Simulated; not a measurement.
# BeCl2: the cost of one run

Program: an electronic-structure code. Level of theory: DFT PBE+D3(BJ), scalar-relativistic, plane waves, PAW. These are calculated values, not measurements.

**1. The structure to begin with**

The structure is orthorhombic, space group Ibam (No. 72). The conventional cell has a = 5.285 Å, b = 9.807 Å, c = 5.227 Å, α = 90.00°, β = 90.00°, γ = 90.00°. Be (site symmetry 222) is surrounded by 4 Cl at 2.03 Å. Around Cl (site symmetry m) lie 2 Be at 2.03 Å.

Structure file:

```
CELL_PARAMETERS angstrom
-2.64250 4.90350 2.61350
2.64250 -4.90350 2.61350
2.64250 4.90350 -2.61350
ATOMIC_POSITIONS crystal
Be 0.25000 0.25000 0.00000
Be 0.75000 0.75000 0.00000
Cl 0.11171 0.20700 0.31871
Cl 0.88829 0.79300 0.68129
Cl 0.38829 0.70700 0.09529
Cl 0.61171 0.29300 0.90471
```

The structure comes from the Crystallography Open Database.

**2. Probe: one point at the start**

The input, input.yaml:

```yaml
crystal:
  lattice:
    - [-2.6425, 4.9035, 2.6135]
    - [2.6425, -4.9035, 2.6135]
    - [2.6425, 4.9035, -2.6135]
  atoms:
    - { symbol: Be, position: [0.25, 0.25, 0.0] }
    - { symbol: Be, position: [0.75, 0.75, 0.0] }
    - { symbol: Cl, position: [0.11171, 0.207, 0.31871] }
    - { symbol: Cl, position: [0.88829, 0.793, 0.68129] }
    - { symbol: Cl, position: [0.38829, 0.707, 0.09529] }
    - { symbol: Cl, position: [0.61171, 0.293, 0.90471] }
basis:
  ecutwfc: 420
kpoints:
  mp_grid: { grid: [6, 6, 6] }
hamiltonian:
  xc: pbe
  dispersion: d3bj
scf:
  occupations: { method: gaussian, width: 0.1 }
output:
  forces: true
  stress: true
  eigenvalues: true
```

Launch:

```console
$ dft run input.yaml --threads 4 --pin off --max-ram 5120MiB --backend cpu --events-out ev --progress --plain --runs-dir out
```

What time and memory should one allow on 4 threads of Intel Xeon 6975P-C (Granite Rapids), shared host?

About 1 s, with a peak of 0.55 GiB.
